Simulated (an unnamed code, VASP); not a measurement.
**CuO (Tenorite) in VASP and in the unnamed code**

```xyz
4
Lattice="2.3212 -1.6963 0.0000 2.3212 1.6963 0.0000 -0.8519 0.0000 5.0594" Properties=species:S:1:pos:R:3 pbc="T T T"
Cu    0.7346   -0.8373    2.5297
Cu    1.1606    0.8373    0.0000
O     1.6257    0.2812    3.8133
O     2.0517   -0.2812    1.2836
```

Alike in both runs: functional PBEsol; k mesh 8 × 8 × 5; occupations fermi-dirac, width 0.05 eV; no spin polarisation.

```csv
,VASP,unnamed code
version,VASP 6.6.1,unnamed code
potentials or method,"VASP PAW PBE potentials, release 64 (Cu, O)",unnamed-code PAW
plane-wave cutoff (eV),520,420
valence electrons in the cell,34,50
task,single point,band structure
```

```csv
,VASP,unnamed code,unnamed code less VASP
gap on the k mesh at the Fermi level (eV),none,none,-
pressure (GPa),1.4,0.6,-0.75
largest component of the traceless stress (GPa),1.79,2.03,+0.240
rms of the force components (eV/Å),0.451,0.442,-0.0088
```

Atom by atom the forces differ by 0.023 eV/Å (rms over components). A gap of «none» marks a metal or a gap that the smearing closes. With one functional, cell and mesh, what is left measures potentials, basis and numerics. The two sets of potentials don't hold the same shells in valence.

Caveats: the run has no spin polarisation; semilocal functionals often make such compounds metallic where correlation or magnetic order opens a gap, which also shifts bond lengths; the PAW data sets were made with another functional, which shifts forces and pressure a little (VASP); the pressure holds a Pulay correction of +0.8 GPa for the finite cutoff (unnamed code); the PAW data sets come from PBE, with cores solved anew for the run's functional, which leaves a small shift of forces and pressure (unnamed code).

Cost of the runs:

|  | VASP | unnamed code |
| --- | --- | --- |
| wall time | not given | 15 s |
| run on | 1 core | 2 threads |
| processor | Intel Xeon Platinum 8375C (Ice Lake) | Arm Neoverse V1 |
| launch command | `mpirun -np 1 vasp_std > vasp.out` | `dft run input.yaml --threads 2 --pin off --max-ram 5632MiB --backend cpu --events-out ev --progress --plain --runs-dir out` |

Each time is that of a single run on a host shared with other jobs, which can slow it. A time includes anything else that the run computed. The unnamed code was a development build. These times show the scale of the cost.
